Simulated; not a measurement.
## NbRu3 under changes of volume

One of the cells (15.028 Å³/atom); the others are scaled copies at fixed shape and fractional positions:

```
Ru Nb
1.0
     2.77506    0.00000    0.00000
    -1.38753    2.40327    0.00000
     0.00000    0.00000    9.01327
Ru Nb
3 1
Direct
  0.33333 0.66667 0.23509
  0.33333 0.66667 0.76491
  0.00000 0.00000 0.00000
  0.00000 0.00000 0.50000
```

The cell comes from a database or a generator and needn't be the stable form of this composition.

- Program: an electronic-structure code
- Functional: PBEsol
- Potentials or basis: all-electron LAPW, scalar-relativistic
- Cutoff: 279 eV (chosen from the basis error)
- Basis error allowed: 0.001 eV/atom
- k mesh: 11 × 11 × 3
- Occupations: fermi-dirac, width 0.05 eV
- Spin: no spin polarisation

```csv
volume (Å³/atom),energy over the lowest point (meV/atom),pressure (GPa),largest force (eV/Å)
14.126,2.19,4.4,0.044
14.427,0.00,-1.8,0.131
14.727,8.85,-7.4,0.210
15.028,27.55,-12.3,0.281
15.328,?,?,?
15.629,90.14,-20.6,0.396
15.930,132.18,-24.0,0.445
```

**Question.** What does the run at 15.328 Å³/atom give?

**Answer.** Energy over the lowest point 54.98 meV/atom; pressure -16.7 GPa; largest force 0.342 eV/Å.

Worked out: A Birch-Murnaghan fit of order 3 (a polynomial in V^(-2/3)) to the other rows has its minimum at 14.33 Å³/atom with B0 = V·E''(V) = 292 GPa and B' = 4.7 at fixed shape and positions, which overstates the stiffness. It gives 54.93 meV/atom at 15.328 Å³/atom, against the run's 54.98, and -dE/dV = -16.8 GPa, against -16.7.

Energies are extrapolated to zero smearing.

The runs don't all hold the same shells in valence.

Run times: 7 timed runs behind this (PBEsol single point; inputs of 4 atoms) needed 55 to 73 s of wall time each (median 58 s), on 2 threads of Arm Neoverse V1. Launch command: `dft run input.yaml --threads 2 --pin off --max-ram 8192MiB --backend cpu --events-out ev --progress --plain --runs-dir out`. The hosts were shared, so the times are rough. The program was a development build.
